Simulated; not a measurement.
## Notes on TiIN

```yaml
crystal:
  lattice:
    - [3.92771, 0.00000, 0.00000]
    - [0.00000, 3.50314, 0.00000]
    - [0.00000, 0.00000, 8.92480]
  atoms:
    - { symbol: N, position: [0.00000, 0.00000, 0.97000] }
    - { symbol: N, position: [0.50000, 0.50000, 0.03000] }
    - { symbol: Ti, position: [0.00000, 0.50000, 0.08000] }
    - { symbol: Ti, position: [0.50000, 0.00000, 0.92000] }
    - { symbol: I, position: [0.00000, 0.00000, 0.31500] }
    - { symbol: I, position: [0.50000, 0.50000, 0.68500] }
```

Single point with PBE, no spin polarisation. Cutoff 420 eV, PAW datasets, 9×10×4 Γ-centred k mesh, fermi-dirac filling (width 0.1 eV).

Band edges: Within 0.7 eV of the edges, the states project mainly on I p (76 %) below the gap and on Ti d (79 %) and N p (13 %) above it.
Formation energy: -1.13 eV an atom against the elements' usual phases (free molecules for gases, crystals otherwise, with no correction for O₂ or N₂), so it is bound against them; other compounds may still compete. Relaxing would lower it.
Charges: Bader charges in e: Ti +1.88, I -0.44, N -1.45. In the mean Ti gives up most and N takes most.
Electronic structure: The gap is 0.07 eV, direct at the points sampled.
Stress: The pressure is 4.9 GPa (compression positive), so with the atoms held at these fractions the cell would first expand; the forces are large, so a full relaxation may end otherwise. The principal stresses 2.0, 5.6, 7.2 GPa differ, so its shape would change too.

Origin: a database entry at a rescaled volume. Caveats: no spin-orbit coupling, which can shift this gap by tenths of an eV; the gap is not wide against the smearing.

Timing: the run behind this (6 atoms in its input) took 54 s (wall time) on one thread (processor not recorded). The program was a development build.
